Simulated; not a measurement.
A 6-atom cell of Cu2O (Pn-3m) from a materials database, relaxed with r2SCAN. The symmetry is Pn-3m (No. 224, cubic); a = 4.246 Å in the conventional setting, 12.76 Å³ an atom. Around Cu lie 2 O at 1.84 Å; around O lie 4 Cu at 1.84 Å.

The axes x, y and z are those of this cell:
```xyz
6
Lattice="4.2461 0.0000 0.0000 0.0000 4.2461 0.0000 0.0000 0.0000 4.2461" Properties=species:S:1:pos:R:3 pbc="T T T"
Cu    1.0615    1.0615    3.1846
Cu    3.1846    1.0615    1.0615
Cu    1.0615    3.1846    1.0615
Cu    3.1846    3.1846    3.1846
O     2.1230    2.1230    2.1230
O     0.0000    0.0000    0.0000
```

Unstrained: The PBE gap is direct at Γ: 0.556 eV. With r2SCAN the gap is 0.794 eV and direct, at Γ. With HSE06 the gap is 2.033 eV and direct, at Γ. Meshes: PBE 6×6×6, r2SCAN 6×6×6, HSE06 4×4×4. Strains are changes of length per length. After each strain the atoms were relaxed again with r2SCAN within the symmetry that the strain leaves, so tilts or polar shifts that break it weren't tested; points keep the names that they have in the unstrained zone. The values are computed, spin-unpolarised, and not measurements.

(1) Estimate what uniaxial +4.0 % along z, other directions held does to the gap.

(2) Apply uniaxial +1.0 % along z, other directions held. How far does the gap move, against the unstrained cell?

(3) Estimate what uniaxial -1.0 % along z, other directions held does to the gap.

(4) Apply uniaxial -3.0 % along z, other directions held. How far does the gap move, against the unstrained cell?

(5) Apply uniaxial -4.0 % along z, other directions held. How far does the gap move, against the unstrained cell?

(6) Estimate what uniaxial +2.0 % along z, other directions held does to the gap.

(7) Estimate what uniaxial -2.0 % along z, other directions held does to the gap.

(8) Apply uniaxial +3.0 % along z, other directions held. How far does the gap move, against the unstrained cell?

(9) Order the strained cells by their HSE06 gap, smallest first.
A. uniaxial +3.0 % along z, other directions held
B. uniaxial -3.0 % along z, other directions held
C. uniaxial +2.0 % along z, other directions held
D. uniaxial +4.0 % along z, other directions held
E. uniaxial -4.0 % along z, other directions held
F. uniaxial -1.0 % along z, other directions held
G. uniaxial +1.0 % along z, other directions held
H. uniaxial -2.0 % along z, other directions held

## Answers

(1) PBE: the gap goes from 0.556 to 0.435 eV (-0.121 eV); with r2SCAN the top three valence levels at Γ, degenerate before, become 2+1 from the top over 103 meV. r2SCAN: the gap goes from 0.794 to 0.669 eV (-0.125 eV). HSE06: the gap goes from 2.033 to 1.881 eV (-0.152 eV). The r2SCAN energy rises by 8.5 meV an atom.

(2) PBE: the gap goes from 0.556 to 0.525 eV (-0.031 eV); with r2SCAN the top three valence levels at Γ, degenerate before, become 2+1 from the top over 26 meV. r2SCAN: the gap goes from 0.794 to 0.762 eV (-0.032 eV). HSE06: the gap goes from 2.033 to 1.994 eV (-0.039 eV). The r2SCAN energy rises by 0.6 meV an atom.

(3) PBE: the gap goes from 0.556 to 0.563 eV (+0.007 eV); with r2SCAN the top three valence levels at Γ, degenerate before, become 1+2 from the top over 26 meV. r2SCAN: the gap goes from 0.794 to 0.800 eV (+0.006 eV). HSE06: the gap goes from 2.033 to 2.040 eV (+0.007 eV). The r2SCAN energy rises by 0.6 meV an atom.

(4) PBE: the gap goes from 0.556 to 0.576 eV (+0.020 eV); with r2SCAN the top three valence levels at Γ, degenerate before, become 1+2 from the top over 79 meV. r2SCAN: the gap goes from 0.794 to 0.813 eV (+0.019 eV). HSE06: the gap goes from 2.033 to 2.057 eV (+0.024 eV). The r2SCAN energy rises by 5.1 meV an atom.

(5) PBE: the gap goes from 0.556 to 0.584 eV (+0.028 eV); with r2SCAN the top three valence levels at Γ, degenerate before, become 1+2 from the top over 105 meV. r2SCAN: the gap goes from 0.794 to 0.821 eV (+0.027 eV). HSE06: the gap goes from 2.033 to 1.997 eV (-0.036 eV). The r2SCAN energy rises by 9.2 meV an atom.

(6) PBE: the gap goes from 0.556 to 0.495 eV (-0.061 eV); with r2SCAN the top three valence levels at Γ, degenerate before, become 2+1 from the top over 52 meV. r2SCAN: the gap goes from 0.794 to 0.731 eV (-0.063 eV). HSE06: the gap goes from 2.033 to 1.956 eV (-0.077 eV). The r2SCAN energy rises by 2.2 meV an atom.

(7) PBE: the gap goes from 0.556 to 0.569 eV (+0.013 eV); with r2SCAN the top three valence levels at Γ, degenerate before, become 1+2 from the top over 52 meV. r2SCAN: the gap goes from 0.794 to 0.806 eV (+0.012 eV). HSE06: the gap goes from 2.033 to 2.048 eV (+0.015 eV). The r2SCAN energy rises by 2.2 meV an atom.

(8) PBE: the gap goes from 0.556 to 0.465 eV (-0.091 eV); with r2SCAN the top three valence levels at Γ, degenerate before, become 2+1 from the top over 77 meV. r2SCAN: the gap goes from 0.794 to 0.700 eV (-0.094 eV). HSE06: the gap goes from 2.033 to 1.918 eV (-0.115 eV). The r2SCAN energy rises by 4.8 meV an atom.

(9) D (1.88 eV), A (1.92 eV), C (1.96 eV), G (1.99 eV), E (2.00 eV), F (2.04 eV), H (2.05 eV), B (2.06 eV).

The meshes of the hybrids are coarse, so their gaps aren't converged to the digits shown.

The splittings at Γ are without spin-orbit coupling, which regroups them where it is of like size.

Wall-clock times with 6 atoms in the input: PBE single point (9 runs), 2.4 to 4.3 s each on 2 threads; r2SCAN single point (9 runs), 4.7 to 8.7 s each on 2 threads; HSE06 single point (9 runs), 29 to 46 s each on one NVIDIA H100 GPU, with 2 threads. They ran on 2 threads of AMD EPYC 7R13 (Zen 3), plus one NVIDIA H100 GPU for 9 of the runs. Each time covers all that its run computed. The hosts were shared, so the times are rough. The program was a development build.
